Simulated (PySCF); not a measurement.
Runs of PySCF 2.14.0 on BeSe. Symmetry: F-43m, No. 216, cubic system. The conventional cell has a = 5.070 Å, b = 5.070 Å, c = 5.070 Å, α = 90.00°, β = 90.00°, γ = 90.00°. Around Se (site symmetry -43m) lie 4 Be at 2.20 Å. Be (site symmetry -43m) is surrounded by 4 Se at 2.20 Å. 

```tsv
potentials or basis	potentials	gap on the mesh (eV)
DZVP-MOLOPT-MGGA/GTH-MGGA (UZH) (potentials made for SCAN)	Be GTH-MGGA-q4, Se GTH-MGGA-q6	(a)
DZVP-MOLOPT-HYB/GTH-HYB (UZH) (potentials made for PBE0)	Be GTH-HYB-q4, Se GTH-HYB-q6	3.63
DZVP-MOLOPT-SR/GTH-PBE (potentials made for PBE)	Be GTH-PBE-q4, Se GTH-PBE-q6	3.39
DZVP-MOLOPT-SR/GTH-BLYP (potentials made for BLYP)	Be GTH-BLYP-q4, Se GTH-BLYP-q6	(b)
DZVP-MOLOPT-SR/GTH-PADE (potentials made for LDA)	Be GTH-PADE-q4, Se GTH-PADE-q6	3.51
```

Alike in all rows: task density of states; level PBE; no spin polarisation; cell as given; k mesh 4 × 4 × 4; smearing fermi-dirac 0.05 eV; the mesh is coarse, so values aren't converged.

Q: Estimate the missing entries.

A: (a) 3.70; (b) 3.38.

Caveats: all runs use coarse meshes; the basis of atomic orbitals isn't converged, which shifts pressures, moduli and gaps.

A k mesh can miss the band edges, and the runs leave out spin-orbit coupling on Se.

Time and hardware: 5 timed runs behind this (inputs of 2 atoms) took 1.7 to 2.7 min of wall time each (median 1.8 min), on 4 threads of Arm Neoverse V1. The hosts were shared with other jobs, which can slow a run.
